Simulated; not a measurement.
**CrSBr: band structure with PBE**

**Experimental background.**

From “Large Exciton Binding Energy in the Bulk van der Waals Magnet CrSBr”, 2024, arxiv:2403.13897, for a bulk crystal of CrSBr: band gap 1.5 ± 0.2 eV.

The system is CrSBr.

```
Br Cr S
1.0
     3.54046    0.00000    0.00000
     0.00000    4.75547    0.00000
     0.00000    0.00000    8.39404
Br Cr S
2 2 2
Cartesian
  1.7702 2.3777 2.8040
  0.0000 0.0000 5.5901
  0.0000 2.3777 1.0178
  1.7702 0.0000 7.3762
  0.0000 0.0000 0.5918
  1.7702 2.3777 7.8023
```

The cell is a database's computed one.

```json
{
  "Program": "unnamed code",
  "Task": "band structure",
  "Functional": "PBE",
  "Potentials or basis": "all-electron LAPW, scalar-relativistic",
  "Cutoff": "258 eV (chosen from the basis error)",
  "Basis error allowed": "0.002 eV/atom",
  "k mesh": "8 × 6 × 3",
  "Occupations": "fermi-dirac, width 0.05 eV",
  "Spin": "collinear spin, ferromagnetic start",
  "Starting moments": "[0.0, 0.0, 3.0, 3.0, 0.0, 0.0] μB"
}
```

```
Pressure                : 0.2 GPa
Largest force           : 0.137 eV/Å
Band gap on the k mesh  : 0.45 eV, direct
Band gap along the path : 0.41 eV, direct
Net moment              : 6.00 μB per cell
Absolute moment         : 6.62 μB per cell
Site moments            : Br +0.01; Cr +2.91; S -0.10 μB
```

Forces on the atoms (eV/Å):
```
Br   0.000  0.000  0.016
Br   0.000  0.000 -0.016
Cr   0.000  0.000 -0.058
Cr   0.000  0.000  0.058
S    0.000  0.000 -0.137
S    0.000  0.000  0.137
```

Stress tensor (GPa, compression positive):
```
 0.27  0.00  0.00
 0.00 -0.06  0.00
 0.00  0.00  0.43
```

Levels at the corners of the path, in eV from the valence-band top:
Spin up:
| point | band 53 | band 54 | band 55 | band 56 | band 57 | band 58 | band 59 | band 60 |
| --- | --- | --- | --- | --- | --- | --- | --- | --- |
| Γ | -0.98 | -0.74 | -0.28 | -0.20 | 0.51 | 0.54 | 1.83 | 1.96 |
| X | -0.90 | -0.90 | -0.56 | -0.56 | 0.44 | 0.44 | 1.81 | 1.81 |
| S | -0.89 | -0.89 | -0.58 | -0.58 | 1.96 | 1.96 | 2.42 | 2.42 |
| Y | -0.60 | -0.60 | -0.49 | -0.49 | 2.10 | 2.10 | 2.38 | 2.38 |
| Γ | -0.98 | -0.74 | -0.28 | -0.20 | 0.51 | 0.54 | 1.83 | 1.96 |
| Z | -1.10 | -0.83 | -0.49 | 0.00 | 0.41 | 0.63 | 1.90 | 1.93 |
| U | -0.90 | -0.90 | -0.54 | -0.54 | 0.45 | 0.45 | 1.81 | 1.81 |
| R | -0.90 | -0.90 | -0.62 | -0.62 | 1.86 | 1.86 | 2.35 | 2.35 |
Spin down:
```
point  band 47  band 48  band 49  band 50  band 51  band 52  band 53  band 54
    Γ    -2.09    -1.26    -0.76    -0.69     1.19     1.27     1.30     2.06
    X    -2.11    -2.11    -1.83    -1.83     1.44     1.44     1.77     1.77
    S    -2.60    -2.60    -1.90    -1.90     1.71     1.71     2.23     2.23
    Y    -1.74    -1.74    -1.67    -1.67     1.24     1.24     2.00     2.00
    Γ    -2.09    -1.26    -0.76    -0.69     1.19     1.27     1.30     2.06
    Z    -1.97    -1.89    -0.85    -0.76     1.24     1.27     1.29     2.07
    U    -2.13    -2.13    -1.84    -1.84     1.49     1.49     1.80     1.80
    R    -2.71    -2.71    -1.81    -1.81     1.67     1.67     2.17     2.17
```

Wall time 69 s on 4 threads of AMD EPYC 7R13 Processor (Zen 3), with other jobs on the host, peak memory 1.2 GiB.

A measured gap of CrSBr is 1.5 eV (quoted in “Large Exciton Binding Energy in the Bulk van der Waals Magnet CrSBr”, 2024, arxiv:2403.13897); the calculated 0.41 eV misses it by -1.09 eV. So large a miss can be the level of theory's own, or it may mean another phase, state or a wrong row. Spin-orbit coupling on Br is left out. The value is that of PBE, without temperature or zero-point motion. Semilocal functionals fall short of measured gaps as a rule. The run's magnetic order (collinear spin, ferromagnetic start) needn't be the measured crystal's. The cell is a database's relaxed one, not the measured one, which moves gaps too.

Caveat: only a ferromagnetic start was run, and an antiferromagnetic order may lie lower in energy.
